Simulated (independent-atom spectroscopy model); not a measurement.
## Electron backscattering and penetration of Na₅ReO₆

Material: Na₅ReO₆, density 5.074 g/cm³ (from a cell in the Crystallography Open Database). Monte Carlo simulation with 6000 electron tracks, free-atom Dirac elastic cross sections and the Joy-Luo stopping power; no straggling, secondaries or channelling.

Beam tilt 0° from the normal.

| beam (keV) | backscatter coefficient | mean exit energy / beam energy | depth holding 99 % of tracks (nm) | median deposition depth (nm) | radius holding 90 % of exits (nm) |
| --- | --- | --- | --- | --- | --- |
| 10 | 0.28 | 0.69 | 590 | 190 | 310 |
| 15 | 0.28 | 0.69 | 1100 | 370 | 640 |
| 25 | 0.30 | 0.70 | 2600 | 840 | 1400 |

Run: 1.3 s of CPU time on 1 thread of Intel(R) Xeon(R) Processor @ 2.60GHz (shared host), peak memory 0.87 GiB.
